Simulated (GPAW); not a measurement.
Runs of GPAW 26.7.0 on ZnSe (Stilleite). It takes space group F-43m (No. 216, cubic). The conventional cell has a = 5.668 Å, b = 5.668 Å, c = 5.668 Å, α = 90.00°, β = 90.00°, γ = 90.00°. Around Se (site symmetry -43m) lie 4 Zn at 2.45 Å. Zn (site symmetry -43m) is surrounded by 4 Se at 2.45 Å. 

| task | level | potentials or basis | spin | cell | k mesh | smearing | eigensolver | optimizer | fmax | max steps | convergence | gap on the mesh (eV) | pressure (GPa) | relaxed volume (Å³/atom) |
| --- | --- | --- | --- | --- | --- | --- | --- | --- | --- | --- | --- | --- | --- | --- |
| relaxation of cell and atoms | revPBE+D4 | the program's PAW data sets (release 1.2.1) made for this functional, pw | off | relaxed | 8 × 8 × 8 | fermi-dirac 0.05 eV | - | FIRE | 0.01 eV/Å | 40 | density=1e-05 forces=0.0001 | 1.47 | 0.1 | 22.49 |
| band structure | M06-L | GPAW PAW data sets (gpaw-data 1.2.1), pw | SOC, no magnetisation | as given | 7 × 7 × 7 | fermi-dirac 0.05 eV | - | - | - | - | - | (a) | 2.3 | - |
| relaxation of cell and atoms | BLYP+D4 | PAW data sets generated in the run's folder for this functional, pw | off | relaxed | 8 × 8 × 8 | fermi-dirac 0.05 eV | davidson | BFGS | 0.05 eV/Å | 40 | density=1e-05 forces=0.0001 | 1.25 | 0.2 | - |
| relaxation of cell and atoms | RPBE+D3(BJ) | the program's PAW data sets (release 1.2.1) made for this functional, pw | off | relaxed | 8 × 8 × 8 | fermi-dirac 0.05 eV | - | BFGS | 0.05 eV/Å | 100 | density=1e-05 forces=0.0001 | 1.81 | 0.0 | 20.89 |
| relaxation of cell and atoms | RPBE+D4 | the program's PAW data sets (release 1.2.1) made for this functional, pw | off | relaxed to 2 GPa | 8 × 8 × 8 | fermi-dirac 0.05 eV | - | FIRE | 0.02 eV/Å | 40 | density=1e-05 forces=0.0001 | (b) | 2.1 | - |
| relaxation of cell and atoms | BLYP+D3(BJ) | PAW data sets generated in the run's folder for this functional, pw | off | relaxed | 8 × 8 × 8 | fermi-dirac 0.05 eV | davidson | LBFGS | 0.05 eV/Å | 100 | density=1e-05 forces=0.0001 | 1.30 | 0.0 | 22.47 |
| single point | LDA | the program's PAW data sets (release 1.2.1) made for this functional, pw | off | as given | 8 × 8 × 8 | gaussian 0.1 eV | - | - | - | - | - | 1.04 | -3.6 | - |

Alike in all rows: cutoff (eV) 600.

Fill in the values left out.

(a) 1.48; (b) 1.63.

Caveats: the real-space grid changes only in steps as the cell moves (some runs); spin-orbit coupling was added after a scalar SCF, so levels and gaps hold it while energy, forces, pressure and moments don't (some runs); this program's spin-orbit splittings come out too wide for heavy elements (some runs); the PAW data sets were made with another functional, which shifts forces and pressure a little (some runs); the relaxation stopped at its first step, so nothing moved (some runs).

A k mesh can miss the band edges, and rows without SOC leave out spin-orbit coupling on Se.

Runs at the PBE level aren't shown here.

Wall time of the runs with 2 atoms in the input: LDA single point, 12 s; BLYP+D4 cell relaxation, 15 s; BLYP+D3(BJ) cell relaxation, 36 s; RPBE+D3(BJ) cell relaxation, 51 s; revPBE+D4 cell relaxation, 1.9 min; M06-L band structure, 2.8 min; RPBE+D4 cell relaxation, 3.9 min. They ran on one thread of Arm Neoverse V2. Each time covers all that its run computed. The hosts were shared, so the times are rough.
